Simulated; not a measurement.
The system is Te2Au.

```
CELL_PARAMETERS angstrom
3.59735 -2.20730 0.00000
3.59735 2.20730 0.00000
-0.00336 0.00000 5.07030
ATOMIC_POSITIONS crystal
Au 0.00000 0.00000 0.00000
Te 0.31065 0.31065 0.71167
Te 0.68935 0.68935 0.28833
```

| Property | Result |
| --- | --- |
| Program | unnamed code |
| Task | relaxation of cell and atoms |
| Functional | PBEsol |
| Dispersion | D3(BJ) |
| Potentials or basis | built-in PAW |
| Cutoff | 420 eV (not typed: the program's choice for these potentials) |
| k mesh | 7 × 7 × 5 |
| Occupations | fermi-dirac, width 0.05 eV |
| Spin | no spin polarisation |

At the start: volume 26.84 Å³/atom.

Q: Where does the relaxation end?

A: It ends after 9 steps and the volume is 24.39 Å³/atom (-9.1 %); space group C2/m (No. 12, to 0.05 Å).

Step by step:
```csv
step,energy change (eV),largest force (eV/Å),volume (Å³)
1,0.0000,0.1302,80.52
2,-0.1490,0.4538,72.23
3,-0.2003,0.2301,72.89
4,-0.2047,0.3097,73.59
5,-0.2159,0.0186,72.99
6,-0.2161,0.0144,73.20
7,-0.2163,0.0074,73.18
8,-0.2163,0.0014,73.16
9,-0.2146,0.0009,73.16
```

Final structure:
```cif
data_structure
_symmetry_space_group_name_H-M 'P 1'
_symmetry_Int_Tables_number 1
_cell_length_a 4.1021
_cell_length_b 4.1021
_cell_length_c 5.0272
_cell_angle_alpha 89.657
_cell_angle_beta 89.657
_cell_angle_gamma 59.858
_cell_volume 73.16
loop_
_atom_site_label
_atom_site_type_symbol
_atom_site_fract_x
_atom_site_fract_y
_atom_site_fract_z
_atom_site_occupancy
Au1 Au 0.00000 0.00000 0.00000 1
Te1 Te 0.32891 0.32891 0.70805 1
Te2 Te 0.67109 0.67109 0.29195 1
```

Caveat: the plane-wave basis is chosen anew once the cell has moved, so the energies of steps on either side of that aren't comparable; the PAW data sets come from PBE, with cores solved anew for the run's functional, which leaves a small shift of forces and pressure.

The PBEsol+D3(BJ) cell relaxation behind this (3 atoms in its input) took 11 s on 2 threads of AMD EPYC 9R45 (Zen 5), with a peak memory of 0.51 GiB. The command was `dft run input.yaml --threads 2 --pin off --max-ram 5632MiB --backend cpu --events-out ev --progress --plain --runs-dir out`. The host was shared, and the program was a development build.
